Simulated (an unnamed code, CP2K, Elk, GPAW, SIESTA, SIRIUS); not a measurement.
# SiC: bulk modulus by level of theory

**What was measured.** The bulk modulus of SiC (Moissanite 3C) (F-43m) is reported as 228 GPa at 300 K (arxiv:1808.08201). The runs below try to reproduce it.

```cif
data_structure
_symmetry_space_group_name_H-M 'P 1'
_symmetry_Int_Tables_number 1
_cell_length_a 3.0816
_cell_length_b 3.0816
_cell_length_c 3.0816
_cell_angle_alpha 60.000
_cell_angle_beta 60.000
_cell_angle_gamma 60.000
_cell_volume 20.69
loop_
_atom_site_label
_atom_site_type_symbol
_atom_site_fract_x
_atom_site_fract_y
_atom_site_fract_z
_atom_site_occupancy
Si1 Si 0.00000 0.00000 0.00000 1
C1 C 0.75000 0.75000 0.75000 1
```

```tsv
rung	level	program and potentials	cutoff (eV)	k mesh	smearing	core time	chip	bulk modulus (GPa)	miss	notes
GGA + dispersion	revPBE+D4	GPAW, the program's PAW data sets (release 1.2.1) made for this functional	800	10 × 10 × 10	fermi-dirac 0.05	-	AMD EPYC 9R45 Zen 5	221.8	-2.7 %	-
GGA + dispersion	BP86+D4	GPAW, PAW data sets generated for this functional	800	10 × 10 × 10	fermi-dirac 0.05	-	Intel Xeon 6975P-C Granite Rapids	219.7	-3.6 %	-
GGA + dispersion	RPBE+D3(zero damping)	GPAW, the program's PAW data sets (release 1.2.1) made for this functional	800	10 × 10 × 10	fermi-dirac 0.05	-	Intel Xeon Platinum 8488C Sapphire Rapids	213.9	-6.2 %	-
GGA	PBEsol	GPAW, PAW data sets generated for this functional	800	10 × 10 × 10	fermi-dirac 0.05	-	Intel Xeon Platinum 8488C Sapphire Rapids	221.1	-3.0 %	-
GGA + dispersion	revPBE+D3(zero damping)	GPAW, the program's PAW data sets (release 1.2.1) made for this functional	800	10 × 10 × 10	fermi-dirac 0.05	-	Intel Xeon Platinum 8488C Sapphire Rapids	217.8	-4.5 %	-
GGA	PBEsol	unnamed code, all-electron LAPW, scalar-relativistic	-	10 × 10 × 10	fermi-dirac 0.05	61 s	Arm Neoverse V2	221.1	-3.0 %	-
GGA + dispersion	PBE+D3(BJ)	GPAW, GPAW PAW data sets (gpaw-data 1.2.1)	800	10 × 10 × 10	fermi-dirac 0.05	-	AMD EPYC 7B13 Zen 3	220.6	-3.2 %	-
non-local van der Waals functional	C09-vdW	GPAW, GPAW PAW data sets (gpaw-data 1.2.1)	800	10 × 10 × 10	fermi-dirac 0.05	-	Arm Neoverse V1	217.4	-4.6 %	potentials made for PBE
GGA	PBE	GPAW, SG15 ONCV 1.2	1100	10 × 10 × 10	fermi-dirac 0.05	-	Intel Xeon Platinum 8259CL Skylake/Cascade Lake	209.3	-8.2 %	-
GGA	PBEsol	SIRIUS, PseudoDojo 0.4.1 PBEsol standard (scalar relativistic)	1127	10 × 10 × 10	fermi-dirac 0.05	-	Arm Neoverse V1	220.6	-3.2 %	-
GGA	PBEsol	SIESTA, files PseudoDojo sr-pbesol-0.4.1-standard, DZP (energy shift 0.003 Ry)	-	10 × 10 × 10	fermi-dirac 0.05	-	Arm Neoverse V2	219.7	-3.6 %	atomic basis
GGA	PBE	CP2K, POTENTIAL_UZH Si GTH-PBE-q4, C GTH-PBE-q4; TZVP-MOLOPT-PBE-GTH basis	-	10 × 10 × 10	fermi-dirac 0.05	-	Arm Neoverse V1	211.2	-7.4 %	atomic basis
GGA + dispersion	BLYP+D3(zero damping)	SIESTA, files PseudoDojo sr-pbe-0.4.1-standard, DZP (energy shift 0.002 Ry)	-	10 × 10 × 10	fermi-dirac 0.05	-	Arm Neoverse V2	204.8	-10.2 %	atomic basis; potentials made for PBE
GGA	PBE	Elk, all-electron APW+lo, large basis	-	10 × 10 × 10	fermi-dirac 0.05	-	Intel Xeon Platinum 8375C Ice Lake	212.2	-6.9 %	-
```

Times are single runs on shared hosts, so they are rough; meshes, cutoffs and the tasks' sizes weigh on the time. Task: equation of state. All rows: no spin polarisation. Smearing widths are in eV. The cell comes from a database and isn't always the measured one. Meshes are those of the run's cell of 2 atoms unless a note names another. Misses use the values as printed. Runs on faulty files, with rough fits or with known faults for this quantity aren't shown. No row holds spin-orbit coupling.

By rung: GGA + dispersion 213.9 to 221.8; GGA 209.3 to 221.1; non-local van der Waals functional 217.4; GGA in atomic bases 211.2 to 219.7; GGA + dispersion in atomic bases 204.8 (GPa). Measured: 228 GPa at 300 K (arxiv:1808.08201). Closest, coarse meshes and atomic bases left aside, is revPBE+D4 (-2.7 %), and PBE misses by -8.2 % to -6.9 % on plain settings. The runs are for a static lattice, while measurements hold temperature and zero-point motion.

Every run makes SiC softer than measured, and the choice of functional matters more than the code. PBEsol gives 221.1 GPa both with PAW and with all-electron LAPW, whereas all-electron PBE gives 212.2 GPa. The stiffness comes from short, strongly directional sp³ bonds, whose resistance to compression falls quickly as they lengthen. PBE typically overestimates bond lengths in such solids, while PBEsol, with its weaker gradient enhancement of exchange, contracts them; this probably accounts for most of the gap between the two.

Adding D3(BJ) to PBE brings it to 220.6 GPa, close to PBEsol. In a dense covalent network this suggests that the extra pairwise attraction partly offsets underbinding by the functional, and it isn't evidence that dispersion holds the crystal together. The narrow lead of revPBE+D4 doesn't establish it as the better description: vibrations would normally soften the computed lattice further, so the underlying shortfall is probably larger than the listed misses.
